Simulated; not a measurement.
**²³Na NMR of the central transition in Na2CdGe2S6**

Cell: a measured structure from the Crystallography Open Database (COD).

Space group Cc (No. 9); a = 7.3120, b = 12.6720, c = 11.5280 Å, β = 98.87°.

| site | Wyckoff | site symmetry | x | y | z |
| --- | --- | --- | --- | --- | --- |
| Na1 | 4a | 1 | 0.6222 | 0.3000 | 0.2804 |
| Na3 | 4a | 1 | 0.5219 | 0.0115 | 0.6486 |
| Cd | 4a | 1 | 0.6886 | 0.7513 | 0.4409 |
| Ge7 | 4a | 1 | 0.5628 | 0.3628 | 0.6634 |
| Ge9 | 4a | 1 | 0.8788 | 0.0246 | 0.4148 |
| S11 | 4a | 1 | 0.6177 | 0.9453 | 0.4242 |
| S13 | 4a | 1 | 0.1345 | 0.9341 | 0.4973 |
| S15 | 4a | 1 | 0.3715 | 0.6869 | 0.4705 |
| S17 | 4a | 1 | 0.9091 | 0.9994 | 0.7258 |
| S19 | 4a | 1 | 0.3932 | 0.2206 | 0.6360 |
| S21 | 4a | 1 | 0.3236 | 0.8436 | 0.7800 |

One atom of each set is listed; the run and its k-mesh use a cell of 22 atoms with edges of 7.32, 7.32, 11.53 Å.

The numbers come from a DFT calculation (PBE, plane waves and PAW, scalar-relativistic, 420 eV cutoff, Γ-centred 5×5×3 k-points, Fermi–Dirac smearing 0.02 eV).

²³Na has I = 3/2 and Q = 104.0 mb (Pyykkö 2018); at 28.2 T its Larmor frequency is ν₀ = 317.8 MHz. Only the quadrupole interaction is simulated: positions count from each site's isotropic chemical shift, and J coupling is left out, as are shift anisotropy and dipolar coupling, which fast spinning averages.

Question: Give C_Q, η, the quadrupolar product P_Q = |C_Q|(1 + η²/3)^½, the second-order isotropic shift and the breadth of the pattern (fast magic-angle spinning) for each Na site.

Answer: 

| site | first shell | C_Q (MHz) | η | P_Q (MHz) | δ_QIS (ppm) | breadth (kHz) |
| --- | --- | --- | --- | --- | --- | --- |
| Na1 | 5 S at 2.79–3.01 Å | -1.17 | 0.69 | 1.26 | -0.393 | 0.287 |
| Na3 | 6 S at 2.81–3.24 Å | 0.824 | 0.98 | 0.947 | -0.222 | 0.155 |

δ_QIS = −(ν_Q²/30ν₀²)[I(I+1) − 3/4](1 + η²/3) × 10⁶ ppm with ν_Q = 3|C_Q|/[2I(2I−1)]; it falls as 1/B₀² in ppm, and the breadth as 1/B₀ in kHz.

The largest force is 0.6 eV/Å, so the atoms aren't at the calculated equilibrium and relaxing them would move these values.

Hardware: 1 thread of Arm Neoverse V1 (aarch64; 8 cores open to the job, memory cap 3.0 GiB, no GPU), a shared host with a load of 0.4 a core. Wall time 4.8 min, CPU time 4.8 min, peak memory 1.4 GiB.
